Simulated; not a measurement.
Write the native input for the program that does the following.

- Task: relaxation of cell and atoms
- Functional: PBEsol
- Potentials or basis: all-electron LAPW, scalar-relativistic
- Basis error allowed: 0.001 eV/atom
- k mesh: 9 × 9 × 8
- Occupations: fermi-dirac, width 0.05 eV
- Spin: no spin polarisation
- Target pressure: 30 GPa

TiS:

```xyz
2
Lattice="3.2672 0.0000 0.0000 -1.6336 2.8295 0.0000 0.0000 0.0000 3.2171" Properties=species:S:1:pos:R:3 pbc="T T T"
Ti    1.6336    0.9432    0.0000
S     0.0000    0.0000    1.6085
```

The cell comes from a database or a generator and needn't be the stable form of this composition.

These files were run (other wordings do the same):

input.yaml

```yaml
crystal:
  lattice:
    - [3.2671707815, 0.0, 0.0]
    - [-1.6335853908, 2.8294528953, 0.0]
    - [0.0, 0.0, 3.21706211]
  atoms:
    - { symbol: Ti, position: [0.6666666667, 0.3333333333, 0.0] }
    - { symbol: S, position: [0.0, 0.0, 0.5] }
kpoints:
  mp_grid: { grid: [9, 9, 8] }
scf:
  occupations: { method: fermi_dirac, width: 0.05 }
hamiltonian:
  xc: pbesol
  pseudopotentials: { kind: all_electron, lapw: { basis_error: 0.001 } }
output:
  forces: true
  stress: true
relax:
  f_tol: 0.02
  max_steps: 60
  cell: { p_target: 30.0 }
```

Potentials or basis: all-electron LAPW, scalar-relativistic.

Launch:

```bash
$ dft run input.yaml --threads 1 --pin off --max-ram 3072MiB --backend cpu --events-out ev --progress --plain --runs-dir out
```

Results of the run:

| Property | Result |
| --- | --- |
| Relaxed volume | 12.40 Å³/atom |
| Relaxed cell | a = 3.044 Å, b = 3.044 Å, c = 3.092 Å, α = 90.00°, β = 90.00°, γ = 120.00° |
| Space group after relaxing (to 0.05 Å) | P-6m2 (No. 187) |
| Energy change on relaxing (the enthalpy is what falls) | +148.6 meV/atom |
| Ionic steps | 6 |
| Pressure after relaxing | 30.0 GPa |

Caveat: the volume moved by over 15 %.

It took 52 s on 1 thread of Arm Neoverse V2, on a shared host, peak memory 0.29 GiB.
